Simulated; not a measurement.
**CaMg2Bi2: structure and electronic properties**

The task, for CaMg2Bi2: relax cell and atoms and compute bands, density of states and charges.

Method: DFT PBE, scalar-relativistic, plane waves, PAW.

**What was measured.**

“Thermoelectric transport properties of CaMg2Bi2, EuMg2Bi2, and YbMg2Bi2”, 2012, arxiv:1201.2561 reports, for a powder of CaMg2Bi2 at 300 K: lattice constant a 4.7326 ± 0.0001 Å; lattice constant c 7.678 ± 0.0002 Å.

The results are compared with them further down.

### 1 Starting point

The structure is trigonal, space group P-3m1 (No. 164). The conventional cell has a = 4.724 Å, b = 4.724 Å, c = 7.651 Å, α = 90.00°, β = 90.00°, γ = 120.00°. Ca (site symmetry -3m) has 6 Bi at 3.29 Å as nearest neighbours. Mg (site symmetry 3m) is surrounded by 4 Bi at 2.90 to 2.97 Å. Around Bi (site symmetry 3m) lie 4 Mg at 2.90 to 2.97 Å and 3 Ca at 3.29 Å.

As a file:

```cif
data_structure
_symmetry_space_group_name_H-M 'P-3m1'
_symmetry_Int_Tables_number 164
_cell_length_a 4.7236
_cell_length_b 4.7236
_cell_length_c 7.6512
_cell_angle_alpha 90.000
_cell_angle_beta 90.000
_cell_angle_gamma 120.000
_cell_volume 147.84
loop_
_atom_site_label
_atom_site_type_symbol
_atom_site_symmetry_multiplicity
_atom_site_Wyckoff_symbol
_atom_site_fract_x
_atom_site_fract_y
_atom_site_fract_z
_atom_site_occupancy
Ca1 Ca 1 a 0.00000 0.00000 0.00000 1
Mg1 Mg 2 d 0.33333 0.66667 0.63010 1
Bi1 Bi 2 d 0.33333 0.66667 0.24130 1
```

The structure comes from the Crystallography Open Database.

### 2 Quick check of gap, pressure and forces

File input.yaml:

```yaml
crystal:
  lattice:
    - [4.7236010404, 0.0, 0.0]
    - [-2.3618005202, 4.0907584983, 0.0]
    - [0.0, 0.0, 7.6512]
  atoms:
    - { symbol: Ca, position: [0.0, 0.0, 0.0] }
    - { symbol: Mg, position: [0.3333333333, 0.6666666667, 0.6301] }
    - { symbol: Mg, position: [0.6666666667, 0.3333333333, 0.3699] }
    - { symbol: Bi, position: [0.3333333333, 0.6666666667, 0.2413] }
    - { symbol: Bi, position: [0.6666666667, 0.3333333333, 0.7587] }
basis:
  ecutwfc: 420
kpoints:
  mp_grid: { grid: [6, 6, 4] }
hamiltonian:
  xc: pbe
scf:
  occupations: { method: gaussian, width: 0.1 }
output:
  forces: true
  stress: true
  eigenvalues: true
```

Run with:

```sh
$ dft run input.yaml --threads 1 --pin off --max-ram 2560MiB --backend cpu --events-out ev --progress --plain --runs-dir out
```

What it wrote, cut to the lines that bear on the results:

```text
[...]
SCF converged after 7 iterations
Free energy (F): -30460.305000 eV
[...]
E sigma→0 (E₀):  -30460.305000 eV
Entropy (-TS):   -0.000000 eV (-0.000 meV/atom)
Fermi energy:    8.099383 eV
[...]
--- Forces (eV/Å), atoms counted from 1 ---
  atom   1  Ca     0.00000000    -0.00000000     0.00000000
  atom   2  Mg     0.00000000    -0.00000000    -0.05718922
  atom   3  Mg     0.00000000     0.00000000     0.05718922
  atom   4  Bi    -0.00000000    -0.00000000    -0.13053777
  atom   5  Bi     0.00000000     0.00000000     0.13053777
[...]
--- Stress (GPa, compression-positive) ---
        1.701384       0.000000      -0.000000
        0.000000       1.701384      -0.000000
       -0.000000       0.000000       1.313476
  P = ⅓ Tr σ = 1.5721 GPa (15.721 kbar)
--- Band table (eV; the first three rows and the last of 24) ---
[...]
```

Run time: 7.1 s. Hardware: 1 thread of Arm Neoverse V1, shared host; peak memory 0.42 GiB.

The probe gives pressure 1.6 GPa, largest force 0.13 eV/Å, gap on this mesh 0.58 eV. The gap decides the next run's mesh: 9×9×6 points and a smearing of 0.02 eV.

### 3 Relaxing cell and atoms

input.yaml, as its differences from that of step 2:

```diff
@@ -14,3 +14,3 @@
 kpoints:
-  mp_grid: { grid: [6, 6, 4] }
+  mp_grid: { grid: [9, 9, 6] }
 hamiltonian:
@@ -18,3 +18,3 @@
 scf:
-  occupations: { method: gaussian, width: 0.1 }
+  occupations: { method: gaussian, width: 0.02 }
 output:
@@ -23 +23,6 @@
   eigenvalues: true
+relax:
+  adjacent_minimum: "off"
+  f_tol: 0.005
+  max_steps: 80
+  cell: { stress_tol: 0.05 }
```

Run with:

```sh
$ dft run input.yaml --threads 1 --pin off --max-ram 2560MiB --backend cpu --events-out ev --progress --plain --runs-dir out
```

What it wrote:

```text
Warning: RAYON_NUM_THREADS=1 ignored (pool sized by the plan → 1); use --threads N
Engine: dft, aarch64-unknown-linux-gnu
Pseudopotentials: kind: paw
Pseudopotential: Ca, paw, valence charge 10, recommended cutoff 420 eV (normal), Ca.paw
Pseudopotential: Mg, paw, valence charge 10, recommended cutoff 420 eV (normal), Mg.paw
Pseudopotential: Bi, paw, valence charge 15, recommended cutoff 420 eV (normal), Bi.paw
Functional definition: PBE
  parameter kappa = 0.804
  parameter beta = 0.06672455060314922
  exchange = pbe_x(kappa = kappa, mu = beta*pi^2/3)
  correlation = pbe_c(beta = beta)
Crystal: 5 atoms, lattice volume = 147.845 Å³
Basis set: ecut = 420 eV, 2875 PW (Γ), exchange–correlation on 64×64×108 points (8 copies of the dense FFT grid, shifted against one another)
Bands: 36, of which v1, the nominal top of the filled ones, is band 30 counted from 1 (29 counted from 0)
Symmetry: 12 space group operations
Space group: P-3m1 (ITA 164), of the structure as read, at distance tolerance 5.3e-5 Å
k-points: 62 of 486
Non-local potential: Ca, projectors of the file, l = 0: 3, l = 1: 2, l = 2: 2
Non-local potential: Mg, projectors of the file, l = 0: 3, l = 1: 2, l = 2: 1
Non-local potential: Bi, projectors of the file, l = 0: 2, l = 1: 2, l = 2: 2, l = 3: 2
PAW form: soft (Blöchl's): semilocal exchange-correlation on the pseudo side does not see the compensation charge
PAW one-centre angular grid: Ca, 110 points (default); XC on 64 Gauss nodes
PAW one-centre angular grid: Mg, 110 points (default); XC on 64 Gauss nodes
PAW one-centre angular grid: Bi, 590 points (default); XC on 64 Gauss nodes
Initial density: superposition of atomic densities (neutral atoms: chi_scale 0, normalization atom), corrected by the library's trained network
Initial wavefunctions: pseudopotential atomic-orbital guess
Functional: x = pbe(κ = 0.804, μ = 0.2195149727645171), c = pbe(β = 0.06672455060314922)
SCF iter   1: F=—  HF=-30460.317269 eV  |F-HF|=—  |Δ(HF+E_count)|=         —  Δρ=2.04e-3  dr2=1.36e-2  ethr=1.77e-3  ⟨swp⟩=10.0  Hψ=12243  notcnv=0
preconditioner: auto → Resta (q_TF=auto, 2.348 Å⁻¹)  ε∞=4.2  [insulator: Δε(μ)=0.562 eV  Ē_g=6.832 eV  σ=0.020 eV  W_gap=1.00  n_scr=34 (ndim 8)  ℏωp=12.2 eV  f_vac=0.023  D(μ)=0.00/eV (n_scr^D=0)  ε∞_Penn≈4.2]
SCF iter   2: F=—  HF=-30460.316641 eV  |F-HF|=—  |Δ(HF+E_count)|=   6.29e-4  Δρ=1.28e-3  dr2=4.98e-3  ethr=2.27e-5  ⟨swp⟩=2.5  Hψ=3315  notcnv=0  defer=97
SCF iter   3: F=—  HF=-30460.316218 eV  |F-HF|=—  |Δ(HF+E_count)|=   4.23e-4  Δρ=4.42e-4  dr2=1.07e-3  ethr=8.31e-6  ⟨swp⟩=2.1  Hψ=2891  notcnv=0  defer=97
SCF iter   4: F=—  HF=-30460.316128 eV  |F-HF|=—  |Δ(HF+E_count)|=   8.96e-5  Δρ=1.64e-4  dr2=1.05e-4  ethr=1.78e-6  ⟨swp⟩=2.0  Hψ=2646  notcnv=0  defer=97
SCF iter   5: F=—  HF=-30460.316138 eV  |F-HF|=—  |Δ(HF+E_count)|=   1.01e-5  Δρ=4.17e-5  dr2=5.63e-6  ethr=1.75e-7  ⟨swp⟩=2.0  Hψ=3435  notcnv=0  defer=97
SCF iter   6: F=—  HF=-30460.316113 eV  |F-HF|=—  |Δ(HF+E_count)|=   2.45e-5  Δρ=1.22e-5  dr2=5.54e-7  ethr=9.38e-9  ⟨swp⟩=2.0  Hψ=3440  notcnv=0  defer=98
SCF iter   7: F=-30460.316114 eV  HF=-30460.316114 eV  |F-HF|=2.69e-8  |Δ(HF+E_count)|=   3.19e-7  Δρ=4.59e-6  dr2=5.81e-8  ethr=1.67e-10  ⟨swp⟩=10.1  Hψ=10701  notcnv=0
SCF 1 converged in 7 iterations: F = -30460.316114 eV  dr2 = 5.81e-8
relax step   1: F+E_penalty+E_count = -30460.31611384 eV  Δ(F+E_penalty+E_count) = +0.000e0 eV  max|allowed force component| = 1.309e-1 eV/Å  Δτ_max = 0.0000 Å  P = +1.574 GPa  Ω = 147.845 Å³  (7 SCF iters, dr2 threshold 1.00e-7 eV, accepted)
Crystal: 5 atoms, lattice volume = 154.269 Å³
Basis set: ecut = 420 eV, 2989 PW (Γ), exchange–correlation on 64×64×108 points (8 copies of the dense FFT grid, shifted against one another)
Initial density: handed on by an earlier stage of this run
Initial wavefunctions: those handed on with the density
iter 1 solved again at ethr=2.42e-5 eV; its pass at ethr=3.10e-3 eV (dr2=1.45e-2 eV) is discarded
SCF iter   1: F=—  HF=-30460.347660 eV  |F-HF|=—  |Δ(HF+E_count)|=         —  Δρ=1.79e-3  dr2=1.59e-2  ethr=2.42e-5  ⟨swp⟩=2.9  Hψ=12501  notcnv=0
preconditioner: auto → Resta (q_TF=auto, 2.331 Å⁻¹)  ε∞=4.2  [insulator: Δε(μ)=0.425 eV  Ē_g=6.733 eV  σ=0.020 eV  W_gap=1.00  n_scr=34 (ndim 8)  ℏωp=12.0 eV  f_vac=0.025  D(μ)=0.00/eV (n_scr^D=0)  ε∞_Penn≈4.2]
SCF iter   2: F=—  HF=-30460.344165 eV  |F-HF|=—  |Δ(HF+E_count)|=   3.50e-3  Δρ=8.66e-4  dr2=1.71e-3  ethr=2.42e-5  ⟨swp⟩=3.4  Hψ=3481  notcnv=0
SCF iter   3: F=—  HF=-30460.343919 eV  |F-HF|=—  |Δ(HF+E_count)|=   2.46e-4  Δρ=3.61e-4  dr2=3.06e-4  ethr=2.84e-6  ⟨swp⟩=2.3  Hψ=3138  notcnv=0
SCF iter   4: F=—  HF=-30460.343998 eV  |F-HF|=—  |Δ(HF+E_count)|=   7.85e-5  Δρ=7.37e-5  dr2=2.21e-5  ethr=5.10e-7  ⟨swp⟩=2.0  Hψ=2730  notcnv=0
SCF iter   5: F=—  HF=-30460.344012 eV  |F-HF|=—  |Δ(HF+E_count)|=   1.39e-5  Δρ=2.85e-5  dr2=2.44e-6  ethr=3.69e-8  ⟨swp⟩=2.6  Hψ=3575  notcnv=0
SCF iter   6: F=-30460.344014 eV  HF=-30460.344014 eV  |F-HF|=3.98e-7  |Δ(HF+E_count)|=   2.10e-6  Δρ=9.62e-6  dr2=2.33e-7  ethr=8.33e-10  ⟨swp⟩=7.7  Hψ=10474  notcnv=0
SCF 2 converged in 6 iterations: F = -30460.344014 eV  dr2 = 2.33e-7
relax step   2: F+E_penalty+E_count = -30460.34401411 eV  Δ(F+E_penalty+E_count) = -2.790e-2 eV  max|allowed force component| = 8.068e-2 eV/Å  Δτ_max = 0.0283 Å  P = -0.215 GPa  Ω = 154.269 Å³  energy of the carried Pulay correction = -5.695e-4 eV  (6 SCF iters, dr2 threshold 5.00e-7 eV, accepted)
Crystal: 5 atoms, lattice volume = 153.829 Å³
Basis set: ecut = 420 eV, 2977 PW (Γ), exchange–correlation on 64×64×108 points (8 copies of the dense FFT grid, shifted against one another)
iter 1 solved again at ethr=1.24e-6 eV; its pass at ethr=3.10e-3 eV (dr2=7.46e-4 eV) is discarded
SCF iter   1: F=—  HF=-30460.346104 eV  |F-HF|=—  |Δ(HF+E_count)|=         —  Δρ=7.09e-4  dr2=6.72e-4  ethr=1.24e-6  ⟨swp⟩=3.0  Hψ=11769  notcnv=0
preconditioner: auto → Resta (q_TF=auto, 2.332 Å⁻¹)  ε∞=4.2  [insulator: Δε(μ)=0.431 eV  Ē_g=6.708 eV  σ=0.020 eV  W_gap=1.00  n_scr=34 (ndim 8)  ℏωp=12.0 eV  f_vac=0.022  D(μ)=0.00/eV (n_scr^D=0)  ε∞_Penn≈4.2]
SCF iter   2: F=—  HF=-30460.345926 eV  |F-HF|=—  |Δ(HF+E_count)|=   1.77e-4  Δρ=3.42e-4  dr2=1.47e-4  ethr=1.12e-6  ⟨swp⟩=2.0  Hψ=3091  notcnv=0
SCF iter   3: F=—  HF=-30460.345882 eV  |F-HF|=—  |Δ(HF+E_count)|=   4.48e-5  Δρ=5.74e-5  dr2=5.79e-6  ethr=2.45e-7  ⟨swp⟩=2.1  Hψ=3315  notcnv=0
SCF iter   4: F=—  HF=-30460.345883 eV  |F-HF|=—  |Δ(HF+E_count)|=   1.08e-6  Δρ=1.74e-5  dr2=1.00e-6  ethr=9.65e-9  ⟨swp⟩=2.0  Hψ=3394  notcnv=0
SCF iter   5: F=-30460.345883 eV  HF=-30460.345883 eV  |F-HF|=2.70e-8  |Δ(HF+E_count)|=   3.03e-7  Δρ=5.36e-6  dr2=1.28e-7  ethr=6.78e-10  ⟨swp⟩=7.2  Hψ=9861  notcnv=0
SCF 3 converged in 5 iterations: F = -30460.345883 eV  dr2 = 1.28e-7
relax step   3: F+E_penalty+E_count = -30460.34588306 eV  Δ(F+E_penalty+E_count) = -1.869e-3 eV  max|allowed force component| = 1.658e-2 eV/Å  Δτ_max = 0.0181 Å  P = -0.038 GPa  Ω = 153.829 Å³  energy of the carried Pulay correction = -5.313e-4 eV  (5 SCF iters, dr2 threshold 4.07e-7 eV, accepted)
Crystal: 5 atoms, lattice volume = 153.604 Å³
iter 1 solved again at ethr=7.07e-8 eV; its pass at ethr=3.10e-3 eV (dr2=4.24e-5 eV) is discarded
SCF iter   1: F=—  HF=-30460.346038 eV  |F-HF|=—  |Δ(HF+E_count)|=         —  Δρ=1.76e-4  dr2=5.51e-5  ethr=7.07e-8  ⟨swp⟩=3.0  Hψ=11491  notcnv=0
preconditioner: auto → Resta (q_TF=auto, 2.333 Å⁻¹)  ε∞=4.2  [insulator: Δε(μ)=0.439 eV  Ē_g=6.706 eV  σ=0.020 eV  W_gap=1.00  n_scr=34 (ndim 8)  ℏωp=12.0 eV  f_vac=0.022  D(μ)=0.00/eV (n_scr^D=0)  ε∞_Penn≈4.2]
SCF iter   2: F=—  HF=-30460.346017 eV  |F-HF|=—  |Δ(HF+E_count)|=   2.05e-5  Δρ=8.45e-5  dr2=1.02e-5  ethr=7.07e-8  ⟨swp⟩=2.0  Hψ=3348  notcnv=0
SCF iter   3: F=—  HF=-30460.346017 eV  |F-HF|=—  |Δ(HF+E_count)|=   2.83e-7  Δρ=1.97e-5  dr2=5.71e-7  ethr=1.69e-8  ⟨swp⟩=2.1  Hψ=3215  notcnv=0
SCF iter   4: F=—  HF=-30460.346017 eV  |F-HF|=—  |Δ(HF+E_count)|=   1.05e-7  Δρ=4.59e-6  dr2=6.44e-8  ethr=9.52e-10  ⟨swp⟩=2.2  Hψ=3521  notcnv=0
SCF iter   5: F=-30460.346017 eV  HF=-30460.346017 eV  |F-HF|=1.00e-9  |Δ(HF+E_count)|=   1.62e-8  Δρ=1.43e-6  dr2=7.32e-9  ethr=2.86e-11  ⟨swp⟩=6.3  Hψ=9673  notcnv=0
SCF 4 converged in 5 iterations: F = -30460.346017 eV  dr2 = 7.32e-9
relax step   4: F+E_penalty+E_count = -30460.34601742 eV  Δ(F+E_penalty+E_count) = -1.344e-4 eV  max|allowed force component| = 2.357e-3 eV/Å  Δτ_max = 0.0036 Å  P = +0.002 GPa  Ω = 153.604 Å³  energy of the carried Pulay correction = -5.117e-4 eV  (5 SCF iters, dr2 threshold 1.72e-8 eV, accepted)
Basis set: ecut = 420 eV, 2977 PW (Γ), exchange–correlation on 72×72×108 points (8 copies of the dense FFT grid, shifted against one another)
Initial wavefunctions: pseudopotential atomic-orbital guess (no wavefunctions were taken with the density)
iter 1 solved again at ethr=9.17e-7 eV; its pass at ethr=3.10e-3 eV (dr2=5.50e-4 eV) is discarded
SCF iter   1: F=—  HF=-30460.345614 eV  |F-HF|=—  |Δ(HF+E_count)|=         —  Δρ=1.77e-4  dr2=1.42e-6  ethr=9.17e-7  ⟨swp⟩=3.1  Hψ=17440  notcnv=0
eigensolver tolerance schedule: the retry pair's looser diagonalisation over-reported the residual by 386.03 of it (diagonalisation noise at 0.13 of the residual, at the tolerance the schedule requests for it); recorded, not acted on — ethr = c·dr2/N_el stays at c = 1.0e-1
preconditioner: auto → Resta (q_TF=auto, 2.333 Å⁻¹)  ε∞=4.2  [insulator: Δε(μ)=0.441 eV  Ē_g=6.709 eV  σ=0.020 eV  W_gap=1.00  n_scr=34 (ndim 8)  ℏωp=12.0 eV  f_vac=0.022  D(μ)=0.00/eV (n_scr^D=0)  ε∞_Penn≈4.2]
SCF iter   2: F=—  HF=-30460.346270 eV  |F-HF|=—  |Δ(HF+E_count)|=   6.56e-4  Δρ=8.94e-5  dr2=3.33e-7  ethr=2.37e-9  ⟨swp⟩=2.5  Hψ=3984  notcnv=0
SCF iter   3: F=—  HF=-30460.346496 eV  |F-HF|=—  |Δ(HF+E_count)|=   2.26e-4  Δρ=4.77e-6  dr2=7.70e-9  ethr=5.56e-10  ⟨swp⟩=2.7  Hψ=3599  notcnv=0
SCF iter   4: F=—  HF=-30460.346496 eV  |F-HF|=—  |Δ(HF+E_count)|=   4.46e-7  Δρ=1.20e-6  dr2=5.28e-10  ethr=1.28e-11  ⟨swp⟩=2.0  Hψ=3424  notcnv=0
SCF iter   5: F=—  HF=-30460.346496 eV  |F-HF|=—  |Δ(HF+E_count)|=   3.00e-8  Δρ=1.83e-7  dr2=1.02e-10  ethr=1.00e-12  ⟨swp⟩=5.7  Hψ=9876  notcnv=0
SCF iter   6: F=-30460.346496 eV  HF=-30460.346496 eV  |F-HF|=3.64e-12  |Δ(HF+E_count)|=  2.58e-10  Δρ=7.05e-8  dr2=1.77e-11  ethr=1.00e-12  ⟨swp⟩=5.0  Hψ=7543  notcnv=0
SCF 5 converged in 6 iterations: F = -30460.346496 eV  dr2 = 1.77e-11
relax step   5: F+E_penalty+E_count = -30460.34649649 eV  Δ(F+E_penalty+E_count) = -4.791e-4 eV  max|allowed force component| = 2.359e-3 eV/Å  Δτ_max = 0.0000 Å  P = -0.000 GPa  Ω = 153.604 Å³  stress off target by 7.65e-3 GPa  SCF on the basis re-selected at this cell (its energy is not comparable with the rows above)  (6 SCF iters)
basis re-selected at this cell: Δ(F+E_penalty+E_count) = -4.791e-4 eV, ΔP = -0.002 GPa vs the last step (what re-selecting the basis moved, of the pressure what is left beyond the Pulay correction that the steps carried, after the strain that the cell walked since its last selection, with what the two solves' SCF thresholds leave and, on support functions, any second-order correction that the steps lacked; it is no measure of the basis error at this ecutwfc). The dense FFT grid was sized anew with the basis: this SCF ran on 36×36×54 points, the steps before it on 32×32×54, so part of this shift can come from that change (see relax.cell in the input reference). This SCF's stress stands 7.65e-3 GPa from its target on what of the cell is left free (relax.cell.stress_tol is 5.00e-2 GPa) and its largest allowed force component is 2.36e-3 eV/Å (relax.f_tol is 5.00e-3 eV/Å): within both
SCF converged after 6 iterations
Free energy (F): -30460.346496 eV
Harris-Foulkes:  -30460.346496 eV  (|F-HF|=3.64e-12)
Internal energy: -30460.346496 eV  (E = F + TS)
E sigma→0 (E₀):  -30460.346496 eV
Fermi energy:    7.584066 eV
--- Per-component energies (eV) ---
  E_band       = -1108.358092
  E_kinetic    = 1036.187747
  E_local      = -7463.380963  (includes V_loc(G=0)·N_el)
  E_nonlocal   = 1369.031373
  E_hartree    = 2588.869870
  E_xc         = -495.989639
  E_vxc        = -532.812214  (∫ρ·V_xc dr)
  E_paw        = -22771.563851  (= ΣΔE_a)
  E_vpaw       = -695.123027  (= ΣTr[D̂ρ^β])
  E_aug_tail   = -0.000891  (compensation charges beyond the density's cutoff)
  E_ewald      = -4723.500141
  E_smearing   = -0.000000  (= −TS)
  E_closure    = 0.000000  (closes the sum)
  Σ components = -30460.346496   (vs F -30460.346496, Δ=0.00e0)
--- Forces (eV/Å), atoms counted from 1 ---
  atom   1  Ca     0.00000000     0.00000000     0.00000000
  atom   2  Mg     0.00000000     0.00000000    -0.00235923
  atom   3  Mg     0.00000000    -0.00000000     0.00235923
  atom   4  Bi     0.00000000     0.00000000     0.00003893
  atom   5  Bi     0.00000000    -0.00000000    -0.00003893
  max |Σ_I F_I| component: 3.24e-17 eV/Å
--- Stress (GPa, compression-positive) ---
        0.003611      -0.000000       0.000000
       -0.000000       0.003611       0.000000
        0.000000       0.000000      -0.007648
  P = ⅓ Tr σ = -0.0001 GPa (-0.001 kbar)
--- Band table (eV; the first three rows and the last of 62) ---
  k-point 0: bands = ["-69.0096", "-69.0091", "-35.7660", "-35.7660", "-35.7627", "-35.7627", "-35.7626", "-35.7594", "-34.3411", "-15.3563", "-15.3563", "-15.3553", "-14.6191", "-14.6191", "-14.6033", "-14.5996", "-14.5960", "-14.5960", "-14.5853", "-14.5853", "-14.5810", "-14.5810", "-3.6184", "-2.9575", "3.1467", "6.1930", "6.1930", "7.2740", "7.2740", "7.3636", "7.8046", "8.2135", "9.5046", "9.6827", "9.6827", "10.2167"]
  k-point 1: bands = ["-69.0096", "-69.0091", "-35.7660", "-35.7660", "-35.7627", "-35.7627", "-35.7626", "-35.7594", "-34.3411", "-15.3563", "-15.3563", "-15.3553", "-14.6186", "-14.6186", "-14.6032", "-14.5997", "-14.5963", "-14.5963", "-14.5853", "-14.5853", "-14.5811", "-14.5811", "-3.5810", "-3.0107", "3.3026", "6.2404", "6.2404", "6.5113", "7.1747", "7.1747", "8.1924", "8.5635", "9.6603", "9.6603", "9.7039", "10.3198"]
  k-point 2: bands = ["-69.0096", "-69.0091", "-35.7660", "-35.7660", "-35.7627", "-35.7627", "-35.7626", "-35.7594", "-34.3411", "-15.3563", "-15.3563", "-15.3553", "-14.6177", "-14.6177", "-14.6031", "-14.5999", "-14.5971", "-14.5971", "-14.5853", "-14.5853", "-14.5812", "-14.5812", "-3.4749", "-3.1477", "3.7283", "5.5439", "6.3711", "6.3711", "6.9501", "6.9501", "8.2812", "8.9145", "9.5913", "9.5913", "10.3711", "10.6713"]
  k-point 61: bands = ["-69.0094", "-69.0094", "-35.7665", "-35.7655", "-35.7655", "-35.7623", "-35.7599", "-35.7599", "-34.3406", "-15.3649", "-15.3575", "-15.3575", "-14.6164", "-14.6097", "-14.6097", "-14.5994", "-14.5994", "-14.5979", "-14.5834", "-14.5814", "-14.5795", "-14.5795", "-2.8625", "-2.8625", "3.5692", "3.5692", "4.5891", "4.6525", "6.1550", "6.1550", "9.0149", "9.0149", "10.1188", "10.3881", "10.8123", "10.8123"]
--- Relaxed structure (4 steps of the walk, 4 accepted, 1 SCFs on fresh bases) ---
  F+E_penalty+E_count = -30460.34649649 eV   max|allowed force component| = 2.359e-3 eV/Å   (the final SCF, on the basis selected at the relaxed cell)
  cell:  # Å, volume = 153.6038 Å³
    - [4.789885099550115, 0.0, 1.479266987092775e-17]
    - [-2.3949425497750574, 4.148162177418955, -7.396334935463877e-18]
    - [2.396088804893211e-17, 1.4862774873137521e-33, 7.730740358943868]
  atoms:
    - { symbol: Ca, position: [3.951425675026311e-35, -2.76595121123308e-35, 3.7092061506874214e-68] }
    - { symbol: Mg, position: [0.33333333333333326, 0.6666666666666665, 0.6279667115743164] }
    - { symbol: Mg, position: [0.6666666666666665, 0.33333333333333326, 0.3720332884256836] }
    - { symbol: Bi, position: [0.33333333333333326, 0.6666666666666665, 0.23949711839795185] }
    - { symbol: Bi, position: [0.6666666666666665, 0.33333333333333326, 0.7605028816020482] }
```

It took 95 s on 1 thread of Arm Neoverse V1, shared host; peak memory 0.56 GiB.

Step by step:

| step | E - E(step 1) (eV/cell) | largest force component (eV/Å) | pressure (GPa) | volume (Å³) |
| --- | --- | --- | --- | --- |
| 1 | 0.0000 | 0.1309 | 1.57 | 147.84 |
| 2 | -0.0279 | 0.0807 | -0.22 | 154.27 |
| 3 | -0.0298 | 0.0166 | -0.04 | 153.83 |
| 4 | -0.0299 | 0.0024 | 0.00 | 153.60 |
| 5 | -0.0304 | 0.0024 | 0.00 | 153.60 |

Step 1 is the start. Step 5 repeats the geometry before it on a plane-wave basis chosen anew for that cell, so its energy need not be comparable with the rows above.

|  | before | after | change |
| --- | --- | --- | --- |
| a (Å) | 4.724 | 4.790 | +1.4 % |
| b (Å) | 4.724 | 4.790 | +1.4 % |
| c (Å) | 7.651 | 7.731 | +1.0 % |
| volume (Å³/atom) | 29.57 | 30.72 | +3.9 % |
| shortest distance (Å) | 2.899 | 2.949 | +1.7 % |
| space group (0.01 Å) | P-3m1 | P-3m1 | same |

Forces and stress were held to the start's 12 operations: a distortion of lower symmetry was not tested.

(Part 1 of 2 ends here.)
